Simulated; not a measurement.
# GdCd: the cost of one run

Method: DFT, PBE, PAW with the program's default frozen-core files, scalar-relativistic.

## Step 1: The starting structure

The structure is cubic, space group Pm-3m (No. 221). Conventional cell: a = 3.760 Å, b = 3.760 Å, c = 3.760 Å, α = 90.00°, β = 90.00°, γ = 90.00°. Around Gd (site symmetry m-3m) lie 8 Cd at 3.26 Å. Cd (site symmetry m-3m) has 8 Gd at 3.26 Å as nearest neighbours.

Structure file:

```xyz
2
Lattice="3.7596 0.0000 0.0000 0.0000 3.7596 0.0000 0.0000 0.0000 3.7596" Properties=species:S:1:pos:R:3 pbc="T T T"
Gd    1.8798    1.8798    1.8798
Cd    0.0000    0.0000    0.0000
```

Atoms are numbered in the order of the input: Gd1, Cd2.

## Step 2: Free moments from the typed start, PAW

input.yaml

```yaml
crystal:
  lattice:
    - [3.75958674, 0.0, 0.0]
    - [0.0, 3.75958674, 0.0]
    - [0.0, 0.0, 3.75958674]
  atoms:
    - { symbol: Gd, position: [0.5, 0.5, 0.5], spin: -7.0 }
    - { symbol: Cd, position: [0.0, 0.0, 0.0] }
magnetization:
  spin_polarized: true
kpoints:
  mp_grid: { grid: [8, 8, 8] }
scf:
  occupations: { method: fermi_dirac, width: 0.05 }
hamiltonian:
  xc: pbe
  pseudopotentials: { kind: paw }
output:
  forces: true
  stress: true
  eigenvalues: true
```

Started as:

```sh
dft run input.yaml --threads 2 --pin off --max-ram 5120MiB --backend cpu --events-out ev --progress --plain --runs-dir out
```

**Question.** How long does this run take on 2 threads of Arm Neoverse V1, shared host, and how much memory does it need?

About 5.6 s, with a peak of 0.41 GiB.
